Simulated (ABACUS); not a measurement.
ZrH under changes of volume

One of the cells (13.008 Å³/atom); the others are scaled copies at fixed shape and fractional positions:

```
Zr H
1.0
     3.24279    0.00000    0.00000
     0.00000    3.24279    0.00000
     0.00000    0.00000    4.94800
Zr H
2 2
Direct
  0.50000 0.00000 0.50000
  0.00000 0.50000 0.00000
  0.00000 0.00000 0.25000
  0.00000 0.00000 0.75000
```

| Quantity | Value |
| --- | --- |
| Program | ABACUS 3.10.1 |
| Functional | PBE |
| Potentials or basis | PseudoDojo NC SR 0.4.1 PBE standard |
| Cutoff | 993 eV |
| Density cutoff | 3973 eV |
| Basis | plane waves |
| k mesh | 8 × 8 × 6 |
| Occupations | fermi-dirac, width 0.05 eV |
| Spin | no spin polarisation |

```csv
volume (Å³/atom),energy over the lowest point (meV/atom),pressure (GPa)
12.227,24.11,9.3
12.488,11.51,6.3
12.748,3.61,3.5
13.008,0.00,1.0
13.268,?,?
13.528,4.03,-3.3
13.788,10.99,-5.2
```

Problem. What does the run at 13.268 Å³/atom give?

Solution. Energy over the lowest point 0.26 meV/atom; pressure -1.2 GPa.

Worked out: A Birch-Murnaghan fit of order 3 (a polynomial in V^(-2/3)) to the other rows has its minimum at 13.12 Å³/atom with B0 = V·E''(V) = 115 GPa and B' = 3.8 at fixed shape and positions, which overstates the stiffness. It gives 0.25 meV/atom at 13.268 Å³/atom, against the run's 0.26, and -dE/dV = -1.3 GPa, against -1.2.

Energies are extrapolated to zero smearing.

Caveats: there are fewer bands than atomic start orbitals, so a level may be missed at k points of high symmetry.

Timing: 7 timed runs behind this (PBE equation of state; inputs of 4 atoms) took 7 to 7.8 s of wall time each (median 7.5 s), on 4 MPI ranks of AMD EPYC 9R45 (Zen 5). Launch command: `OMP_NUM_THREADS=1 mpirun -np 4 abacus > log`. The hosts were shared with other jobs.
